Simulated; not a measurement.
The cell is COD entry 4124020, as deposited and not checked against the literature; nothing was relaxed.

Below is the log of a run of the program.

```
Sr: projections on atomic orbitals take those of the free atom 1s2 2s2 2p6 3s2 3p6 3d10 4s2 4p6 5s2, of charge +0.00 (hamiltonian.pseudopotentials.projection_atoms)
Ga: projections on atomic orbitals take those of the free atom 1s2 2s2 2p6 3s2 3p6 3d10 4s2 4p1, of charge +0.00 (hamiltonian.pseudopotentials.projection_atoms)
Si: projections on atomic orbitals take those of the free atom 1s2 2s2 2p6 3s2 3p2, of charge +0.00 (hamiltonian.pseudopotentials.projection_atoms)
H: projections on atomic orbitals take those of the free atom 1s1, of charge +0.00 (hamiltonian.pseudopotentials.projection_atoms)
LAPW: plane waves up to 9.600 Å⁻¹, error target 1.0e-3 eV per atom; small_component_spin mean_spin; H in spheres of 0.588 Å, 1 of its electrons in bands, Dirac shells []; Si in spheres of 1.181 Å, 12 of its electrons in bands, Dirac shells []; Ga in spheres of 1.181 Å, 21 of its electrons in bands, Dirac shells []; Sr in spheres of 1.181 Å, 28 of its electrons in bands, Dirac shells []
Engine: dft
Pseudopotentials: kind: all_electron
Pseudopotential: Sr, LAPW, valence charge 28, Koelling and Harmon's equation, gaussian nucleus
Pseudopotential: Ga, LAPW, valence charge 21, Koelling and Harmon's equation, gaussian nucleus
Pseudopotential: Si, LAPW, valence charge 12, Koelling and Harmon's equation, gaussian nucleus
Pseudopotential: H, LAPW, valence charge 1, Koelling and Harmon's equation, gaussian nucleus
Functional definition: PBE
  parameter kappa = 0.804
  parameter beta = 0.06672455060314922
  exchange = pbe_x(kappa = kappa, mu = beta*pi^2/3)
  correlation = pbe_c(beta = beta)
Crystal: 4 atoms, lattice volume = 75.989 Å³
Basis set: ecut = 351.13930588147036 eV, 1131 PW (Γ), exchange–correlation at level 2
Bands: 38, of which v1, the nominal top of the filled ones, is band 31 counted from 1 (30 counted from 0)
Symmetry: 6 space group operations
Space group: P3m1 (ITA 156), of the structure as read, at distance tolerance 4.2e-5 Å
k-points: 40 of 294 (time reversal used)
Non-local potential: Sr, projectors of the file, none
Non-local potential: Ga, projectors of the file, none
Non-local potential: Si, projectors of the file, none
Non-local potential: H, projectors of the file, none
Initial density: superposition of atomic densities (chi_scale 0.1, normalization cell, long waves kept (reshape's long-wave potential 0.01 eV rms))
Initial wavefunctions: plane waves of lowest kinetic energy (no species holds an atomic orbital)
Functional: x = pbe(κ = 0.804, μ = 0.2195149727645171), c = pbe(β = 0.06672455060314922)
iter 1 solved again at ethr=2.09e-3 eV; its pass at ethr=1.00e-1 eV (dr2=1.30e0 eV) is discarded
SCF iter   1: F=—  HF=-147329.237654 eV  |F-HF|=—  |Δ(HF+E_count)|=         —  Δρ=3.72e-2  dr2=1.30e0  ethr=2.09e-3  ⟨swp⟩=2.0  Hψ=9880  notcnv=0
preconditioner: auto → Resta (q_TF=auto, 2.637 Å⁻¹)  ε∞=3.1  [insulator: Δε(μ)=0.963 eV  Ē_g=14.929 eV  σ=0.030 eV  W_gap=1.00  n_scr=22 (ndim 8)  ℏωp=21.7 eV  f_vac=0.000  D(μ)=0.00/eV (n_scr^D=0)  ε∞_Penn≈3.1]
SCF iter   2: F=—  HF=-147328.853843 eV  |F-HF|=—  |Δ(HF+E_count)|=   3.84e-1  Δρ=1.86e-2  dr2=3.54e-1  ethr=2.09e-3  ⟨swp⟩=3.0  Hψ=4484  notcnv=0
SCF iter   3: F=—  HF=-147328.793712 eV  |F-HF|=—  |Δ(HF+E_count)|=   6.01e-2  Δρ=6.19e-3  dr2=4.04e-2  ethr=5.70e-4  ⟨swp⟩=3.0  Hψ=4652  notcnv=0
SCF iter   4: F=—  HF=-147328.753173 eV  |F-HF|=—  |Δ(HF+E_count)|=   4.05e-2  Δρ=2.66e-3  dr2=7.23e-3  ethr=6.52e-5  ⟨swp⟩=3.0  Hψ=4521  notcnv=0
iter 5 solved again at ethr=4.19e-7 eV; its pass at ethr=1.17e-5 eV (dr2=2.60e-4 eV) is discarded
SCF iter   5: F=—  HF=-147328.755135 eV  |F-HF|=—  |Δ(HF+E_count)|=         —  Δρ=5.42e-4  dr2=2.60e-4  ethr=4.19e-7  ⟨swp⟩=2.0  Hψ=7690  notcnv=0
the basis was enlarged: its passes take 238.3 KiB over the memory plan, 1 of 1 planned eigensolver slots
SCF iter   6: F=—  HF=-147328.755231 eV  |F-HF|=—  |Δ(HF+E_count)|=   9.57e-5  Δρ=2.13e-4  dr2=3.69e-5  ethr=4.19e-7  ⟨swp⟩=3.0  Hψ=4294  notcnv=0
SCF iter   7: F=—  HF=-147328.755266 eV  |F-HF|=—  |Δ(HF+E_count)|=   3.54e-5  Δρ=5.92e-5  dr2=2.70e-6  ethr=5.95e-8  ⟨swp⟩=3.0  Hψ=4357  notcnv=0
SCF iter   8: F=—  HF=-147328.755268 eV  |F-HF|=—  |Δ(HF+E_count)|=   1.52e-6  Δρ=1.53e-5  dr2=2.37e-7  ethr=4.36e-9  ⟨swp⟩=3.0  Hψ=4350  notcnv=0
SCF iter   9: F=-147328.755268 eV  HF=-147328.755268 eV  |F-HF|=7.22e-9  |Δ(HF+E_count)|=   8.19e-8  Δρ=5.10e-6  dr2=2.44e-8  ethr=3.83e-10  ⟨swp⟩=3.0  Hψ=4354  notcnv=0
SCF 1 converged in 9 iterations: F = -147328.755268 eV  dr2 = 2.44e-8
NSCF: frozen V_eff on 65 k-points
SCF converged after 9 iterations
Free energy (F): -147328.755268 eV
Harris-Foulkes:  -147328.755268 eV  (|F-HF|=7.22e-9)
Internal energy: -147328.755267 eV  (E = F + TS)
E sigma→0 (E₀):  -147328.755267 eV
Entropy (-TS):   -0.000002 eV (-0.000 meV/atom)
Fermi energy:    9.586423 eV
--- Per-component energies (eV) ---
  E_band       = -4821.416198
  E_kinetic    = 150957.110225
  E_xc         = -5501.509018
  E_electrostatic = -292784.356473  (all electrons and nuclei)
  E_smearing   = -0.000002  (= −TS)
  E_closure    = 0.000000  (closes the sum)
  E_atoms      = -147313.780217  (free atoms, spherical and without spin; not in F)
  Σ components = -147328.755268   (vs F -147328.755268, Δ=0.00e0)
  Basis errors (estimates in eV, not in F): energy 3.2e-4 per atom: plane waves 2.8e-4 (1.8e-4 summed), levels above the bands 1.9e-65, relativity 1.9e-8, radial functions 3.3e-5, core shells 4.8e-11; eigenvalues (radial functions only) 3.7e-6; not estimated: angular momenta, meshes, grids; target (lapw.basis_error) 1.0e-3; muffin-tin radii H 0.588 Å, Si 1.181 Å, Ga 1.181 Å, Sr 1.181 Å
--- Forces (eV/Å), atoms counted from 1 ---
  atom   1  Sr     0.00000000    -0.00000000    -0.00780436
  atom   2  Ga     0.00000000     0.00000000    -0.00650932
  atom   3  Si    -0.00000000    -0.00000000     0.00711329
  atom   4  H     -0.00000000     0.00000000     0.00719525
  max |Σ_I F_I| component: 5.14e-6 eV/Å
--- Stress (GPa, compression-positive) ---
        0.092470       0.000000       0.000000
        0.000000       0.092470      -0.000000
        0.000000      -0.000000      -0.144627
  P = ⅓ Tr σ = 0.0134 GPa (0.134 kbar)
--- Band table (eV; the first three rows and the last of 40) ---
  k-point 0: bands = ["-318.5425", "-240.9177", "-240.9083", "-240.9083", "-134.2867", "-124.2084", "-112.8585", "-112.8555", "-112.8555", "-112.8485", "-112.8485", "-85.0381", "-85.0036", "-85.0036", "-80.2562", "-80.2562", "-80.2175", "-25.8890", "-8.0139", "-7.8252", "-7.8252", "-5.4775", "-5.4125", "-5.4125", "-5.3756", "-5.3756", "-0.7027", "4.8423", "7.6164", "8.7384", "8.7384", "10.2848", "12.5438", "12.5438", "13.6658", "13.6658", "13.7331", "13.9097"]
  k-point 1: bands = ["-318.5425", "-240.9177", "-240.9083", "-240.9083", "-134.2867", "-124.2084", "-112.8585", "-112.8555", "-112.8555", "-112.8485", "-112.8485", "-85.0381", "-85.0036", "-85.0036", "-80.2562", "-80.2562", "-80.2175", "-25.8888", "-8.0293", "-7.8246", "-7.8246", "-5.4760", "-5.4128", "-5.4128", "-5.3754", "-5.3754", "-0.5765", "4.3604", "8.0848", "8.8273", "8.8273", "10.4133", "12.0034", "12.0034", "13.2596", "13.2596", "13.4150", "14.5979"]
  k-point 2: bands = ["-318.5425", "-240.9177", "-240.9083", "-240.9083", "-134.2867", "-124.2084", "-112.8585", "-112.8555", "-112.8555", "-112.8485", "-112.8485", "-85.0381", "-85.0036", "-85.0036", "-80.2562", "-80.2562", "-80.2175", "-25.8884", "-8.0597", "-7.8235", "-7.8235", "-5.4729", "-5.4135", "-5.4135", "-5.3750", "-5.3750", "-0.2865", "3.5758", "8.8861", "9.0377", "9.0377", "10.5818", "11.4058", "11.4058", "12.5622", "12.5622", "12.6978", "15.7389"]
  k-point 39: bands = ["-318.5425", "-240.9177", "-240.9083", "-240.9083", "-134.2867", "-124.2084", "-112.8585", "-112.8555", "-112.8555", "-112.8485", "-112.8485", "-85.0381", "-85.0036", "-85.0036", "-80.2563", "-80.2562", "-80.2175", "-25.8723", "-8.0297", "-8.0003", "-7.9523", "-5.4475", "-5.4229", "-5.4024", "-5.3750", "-5.3689", "1.7128", "2.7553", "5.2613", "6.3167", "8.0347", "11.8594", "13.1156", "13.6786", "14.0614", "14.4917", "14.8314", "15.2452"]
--- Löwdin populations: 4 sites ---
  site symbol       q [e]
     0     Sr     36.2614
     1     Ga     31.4854
     2     Si     14.6839
     3      H      1.3223
  spilling = 0.002940 (of n_electrons = 84.000000)
```

The cell and starting positions:

```
CELL_PARAMETERS angstrom
4.18810 0.00000 0.00000
-2.09405 3.62700 0.00000
0.00000 0.00000 5.00250
ATOMIC_POSITIONS crystal
Sr 0.00000 0.00000 0.00000
Ga 0.66667 0.33333 0.54940
Si 0.33333 0.66667 0.44440
H 0.66667 0.33333 0.90310
```

Parts of the input that the log doesn't repeat:

```yaml
  band_path:
    path:
      - [0.0, 0.0, 0.0]
      - [0.5, 0.0, 0.0]
      - [0.3333333333, 0.3333333333, 0.0]
      - [0.0, 0.0, 0.0]
      - [0.0, 0.0, 0.5]
      - [0.5, 0.0, 0.5]
      - [0.3333333333, 0.3333333333, 0.5]
      - [0.0, 0.0, 0.5]
      - [0.5, 0.0, 0.5]
    npoints: 8
output:
  forces: true
  stress: true
  eigenvalues: true
  populations: true
  dos: { projected: true, de: 0.2, e_range: [-14, 8] }
```

Question: Write the input that produced this log.

Answer: 
```yaml
crystal:
  lattice:
    - [4.1880995698, 0.0, 0.0]
    - [-2.0940497849, 3.627000621, 0.0]
    - [0.0, 0.0, 5.0025]
  atoms:
    - { symbol: Sr, position: [0.0, 0.0, 0.0] }
    - { symbol: Ga, position: [0.6666666667, 0.3333333333, 0.5494] }
    - { symbol: Si, position: [0.3333333333, 0.6666666667, 0.4444] }
    - { symbol: H, position: [0.6666666667, 0.3333333333, 0.9031] }
kpoints:
  mp_grid: { grid: [7, 7, 6] }
  band_path:
    path:
      - [0.0, 0.0, 0.0]
      - [0.5, 0.0, 0.0]
      - [0.3333333333, 0.3333333333, 0.0]
      - [0.0, 0.0, 0.0]
      - [0.0, 0.0, 0.5]
      - [0.5, 0.0, 0.5]
      - [0.3333333333, 0.3333333333, 0.5]
      - [0.0, 0.0, 0.5]
      - [0.5, 0.0, 0.5]
    npoints: 8
scf:
  occupations: { method: fermi_dirac, width: 0.03 }
hamiltonian:
  xc: pbe
  pseudopotentials: { kind: all_electron, lapw: { basis_error: 0.001 } }
output:
  forces: true
  stress: true
  eigenvalues: true
  populations: true
  dos: { projected: true, de: 0.2, e_range: [-14, 8] }
```
This is the input that was run; digits and keys that the log doesn't show could differ in an equivalent one.

The run behind this (4 atoms in its input) took 48 s on one thread (processor not recorded). The program was a development build.
